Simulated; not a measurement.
# Te2Au: a hydrostatic pressure series

One table from this session's results is given with a row withheld; the runs are named, their logs left out.

Method: DFT PBEsol, scalar-relativistic, plane waves, PAW.

1 further run of the same task is left out (set aside as unsound or not needed).

### Starting point

Symmetry: P-3m1, No. 164, trigonal system. The conventional cell has a = 4.156 Å, b = 4.156 Å, c = 5.084 Å, α = 90.00°, β = 90.00°, γ = 120.00°. Te (site symmetry 3m) is surrounded by 3 Au at 2.81 to 2.82 Å and 3 Te at 3.21 to 3.22 Å. Au (site symmetry -3m) is surrounded by 6 Te at 2.81 to 2.82 Å.

Coordinates:

```cif
data_structure
_symmetry_space_group_name_H-M 'P 1'
_symmetry_Int_Tables_number 1
_cell_length_a 4.1546
_cell_length_b 4.1546
_cell_length_c 5.0835
_cell_angle_alpha 89.989
_cell_angle_beta 89.989
_cell_angle_gamma 60.029
_cell_volume 76.01
loop_
_atom_site_label
_atom_site_type_symbol
_atom_site_fract_x
_atom_site_fract_y
_atom_site_fract_z
_atom_site_occupancy
Te1 Te 0.66632 0.66632 0.71091 1
Te2 Te 0.33368 0.33368 0.28909 1
Au1 Au 0.00000 0.00000 0.00000 1
```

This cell was relaxed beforehand with the same method: volume 25.34 Å³/atom, gap on the mesh none (metal).

The first run:

Contents of input.yaml:

```yaml
crystal:
  lattice:
    - [3.6207917133, -2.0916769036, 0.0016519858]
    - [3.6207917133, 2.0916769036, 0.0016519858]
    - [-0.0012362461, 0.0, 5.1164135715]
  atoms:
    - { symbol: Te, position: [0.6663189156, 0.6663189156, 0.71090539] }
    - { symbol: Te, position: [0.3336810844, 0.3336810844, 0.28909461] }
    - { symbol: Au, position: [0.0, 0.0, 0.0] }
basis:
  ecutwfc: 420
kpoints:
  mp_grid: { grid: [12, 12, 8] }
hamiltonian:
  xc: pbesol
scf:
  occupations: { method: gaussian, width: 0.1 }
output:
  forces: true
  stress: true
  eigenvalues: true
relax:
  adjacent_minimum: "off"
  f_tol: 0.008
  max_steps: 50
  cell: { stress_tol: 0.08, p_target: -2.0 }
```

Command:

```sh
$ dft run input.yaml --threads 1 --pin off --max-ram 2560MiB --backend cpu --events-out ev --progress --plain --runs-dir out
```

Among the steps run: -2 GPa; Relaxing at 2 GPa; Target pressure 5 GPa; 10 GPa; Target pressure 20 GPa; 40 GPa.

One of the session's tables, all rows but one given; the rest of the session is left out.

It belongs to the step «Volume, cell and gap against pressure». Lengths are those of the vectors of the cell that was run:

```
P (GPa)  V (Å³/atom)  a (Å)  b (Å)  c (Å)  ΔH (eV/atom)
     -2        26.03  4.188  4.188  5.141        -0.320
      0        25.34  4.155  4.155  5.084         0.000
      2        24.75  4.127  4.127  5.035         0.312
      5        24.02  4.091  4.091  4.971         0.769
     10        23.00  4.042  4.042  4.877         1.501
     20            ?      ?      ?      ?             ?
     40        19.38  3.975  3.975  4.248         5.428
```

Q: Estimate the row for P (GPa) = 20 from the others.

Worked estimate for «V (Å³/atom)». A straight line through the neighbours (10, 23.00) and (40, 19.38) gives 23.00 + (19.38 − 23.00) × (20 − 10) / (40 − 10) = 21.79; a parabola fitted to 3 rows on both sides gives 21.32.

The run gave: V (Å³/atom): 21.48; a (Å): 3.980; b (Å): 3.980; c (Å): 4.698; ΔH (eV/atom): 2.886. In «V (Å³/atom)» the line misses by +0.31 and the parabola by -0.16.

ΔH is E + PV over the energy at zero pressure; a, b and c are the vectors of the computed cell. 

To keep in mind: Other structures may take over in this range; these runs cannot find them.

Time and hardware: 7 timed runs behind this (inputs of 3 atoms) took 88 s to 5.5 min of wall time each (median 2.5 min), on one thread of AMD EPYC 9R45 (Zen 5) or Arm Neoverse V2. Among them: PBEsol cell relaxation, 88 s. The hosts were shared, so the times are rough. The program was a development build.
